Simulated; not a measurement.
The geometry is COD entry 9008919, unchecked; take it as a test cell.

An input for TiSe: DFT, PBEsol, all-electron LAPW, scalar-relativistic.

Command: `dft run input.yaml --threads 1 --pin off --max-ram 4096MiB --backend cpu --events-out ev --progress --plain --runs-dir out` The run took 100 s on 1 thread of Arm Neoverse V1 (shared host), peak memory 0.69 GiB.

```yaml
crystal:
  lattice:
    - [3.5589980895, 0.0, 0.0]
    - [-1.7794990448, 3.0821827575, 0.0]
    - [0.0, 0.0, 6.22]
  atoms:
    - { symbol: Ti, position: [0.0, 0.0, 0.0] }
    - { symbol: Ti, position: [0.0, 0.0, 0.5] }
    - { symbol: Se, position: [0.3333333333, 0.6666666667, 0.25] }
    - { symbol: Se, position: [0.6666666667, 0.3333333333, 0.75] }
kpoints:
  mp_grid: { grid: [11, 11, 6] }
  band_path:
    path:
      - [0.0, 0.0, 0.0]
      - [0.5, 0.0, 0.0]
      - [0.3333333333, 0.3333333333, 0.0]
      - [0.0, 0.0, 0.0]
      - [0.0, 0.0, 0.5]
      - [0.5, 0.0, 0.5]
      - [0.3333333333, 0.3333333333, 0.5]
      - [0.0, 0.0, 0.5]
      - [0.5, 0.0, 0.5]
    npoints: 14
scf:
  occupations: { method: fermi_dirac, width: 0.05 }
hamiltonian:
  xc: pbesol
  pseudopotentials: { kind: all_electron, lapw: { basis_error: 0.0005 } }
output:
  forces: true
  stress: true
  eigenvalues: true
  populations: true
  dos: { projected: true, de: 0.2, e_range: [-14, 8] }
```

Set-up and iterations as logged by the program (the results part is left out, to be predicted):

```
Ti: projections on atomic orbitals take those of the free atom 1s2 2s2 2p6 3s2 3p6 3d2 4s2, of charge +0.00 (hamiltonian.pseudopotentials.projection_atoms)
Se: projections on atomic orbitals take those of the free atom 1s2 2s2 2p6 3s2 3p6 3d10 4s2 4p4, of charge +0.00 (hamiltonian.pseudopotentials.projection_atoms)
LAPW: plane waves up to 8.712 Å⁻¹, error target 5.0e-4 eV per atom; small_component_spin mean_spin; Ti in spheres of 1.299 Å, 12 of its electrons in bands, Dirac shells []; Se in spheres of 1.278 Å, 24 of its electrons in bands, Dirac shells []
Engine: dft
Pseudopotentials: kind: all_electron
Pseudopotential: Ti, LAPW, valence charge 12, Koelling and Harmon's equation, gaussian nucleus
Pseudopotential: Se, LAPW, valence charge 24, Koelling and Harmon's equation, gaussian nucleus
Functional definition: PBEsol
  exchange = pbesol_x
  correlation = pbesol_c
Crystal: 4 atoms, lattice volume = 68.230 Å³
Basis set: ecut = 289.1726771147674 eV, 749 PW (Γ), exchange–correlation at level 2
Bands: 44, of which v1, the nominal top of the filled ones, is band 36 counted from 1 (35 counted from 0)
Symmetry: 24 space group operations
Space group: P63/mmc (ITA 194), of the structure as read, at distance tolerance 4.1e-5 Å
k-points: 64 of 726
Non-local potential: Ti, projectors of the file, none
Non-local potential: Se, projectors of the file, none
Initial density: superposition of atomic densities (chi_scale 0.1, normalization cell, long waves kept (reshape's long-wave potential 0.00 eV rms))
Initial wavefunctions: plane waves of lowest kinetic energy (no species holds an atomic orbital)
Functional: x = pbesol(κ = 0.804, μ = 0.12345679012345678), c = pbesol(β = 0.046)
iter 1 solved again at ethr=3.70e-4 eV; its pass at ethr=1.00e-1 eV (dr2=2.66e-1 eV) is discarded
SCF iter   1: F=—  HF=-178581.487513 eV  |F-HF|=—  |Δ(HF+E_count)|=         —  Δρ=1.80e-2  dr2=2.68e-1  ethr=3.70e-4  ⟨swp⟩=2.7  Hψ=18690  notcnv=0
SCF iter   2: F=—  HF=-178581.392177 eV  |F-HF|=—  |Δ(HF+E_count)|=   9.53e-2  Δρ=1.21e-2  dr2=1.49e-1  ethr=3.70e-4  ⟨swp⟩=2.1  Hψ=9032  notcnv=0
SCF iter   3: F=—  HF=-178581.367049 eV  |F-HF|=—  |Δ(HF+E_count)|=   2.51e-2  Δρ=8.24e-3  dr2=6.98e-2  ethr=2.07e-4  ⟨swp⟩=2.0  Hψ=9022  notcnv=0
SCF iter   4: F=—  HF=-178581.349088 eV  |F-HF|=—  |Δ(HF+E_count)|=   1.80e-2  Δρ=3.01e-3  dr2=1.10e-2  ethr=9.69e-5  ⟨swp⟩=2.0  Hψ=8631  notcnv=0
SCF iter   5: F=—  HF=-178581.345865 eV  |F-HF|=—  |Δ(HF+E_count)|=         —  Δρ=1.37e-3  dr2=1.85e-3  ethr=1.52e-5  ⟨swp⟩=2.0  Hψ=8589  notcnv=0
the basis was enlarged: its passes take 313.5 KiB over the memory plan, 1 of 1 planned eigensolver slots
SCF iter   6: F=—  HF=-178581.345718 eV  |F-HF|=—  |Δ(HF+E_count)|=   1.47e-4  Δρ=6.08e-4  dr2=2.59e-4  ethr=2.56e-6  ⟨swp⟩=2.0  Hψ=8585  notcnv=0
iter 7 solved again at ethr=3.13e-8 eV; its pass at ethr=3.60e-7 eV (dr2=2.25e-5 eV) is discarded
SCF iter   7: F=—  HF=-178581.345703 eV  |F-HF|=—  |Δ(HF+E_count)|=   1.51e-5  Δρ=1.84e-4  dr2=2.25e-5  ethr=3.13e-8  ⟨swp⟩=2.0  Hψ=14388  notcnv=0
SCF iter   8: F=—  HF=-178581.345713 eV  |F-HF|=—  |Δ(HF+E_count)|=   9.58e-6  Δρ=3.79e-5  dr2=1.57e-6  ethr=3.12e-8  ⟨swp⟩=2.8  Hψ=8702  notcnv=0
SCF iter   9: F=—  HF=-178581.345712 eV  |F-HF|=—  |Δ(HF+E_count)|=   3.21e-7  Δρ=1.73e-5  dr2=2.98e-7  ethr=2.18e-9  ⟨swp⟩=2.1  Hψ=8589  notcnv=0
SCF iter  10: F=-178581.345712 eV  HF=-178581.345712 eV  |F-HF|=5.18e-8  |Δ(HF+E_count)|=   5.56e-8  Δρ=6.77e-6  dr2=4.91e-8  ethr=4.14e-10  ⟨swp⟩=2.0  Hψ=8585  notcnv=0
```

Q: What pressure will this run report?

A: -0.68 GPa (positive in compression).

Q: Is there a band gap?

A: none: bands cross the Fermi level, a metal.
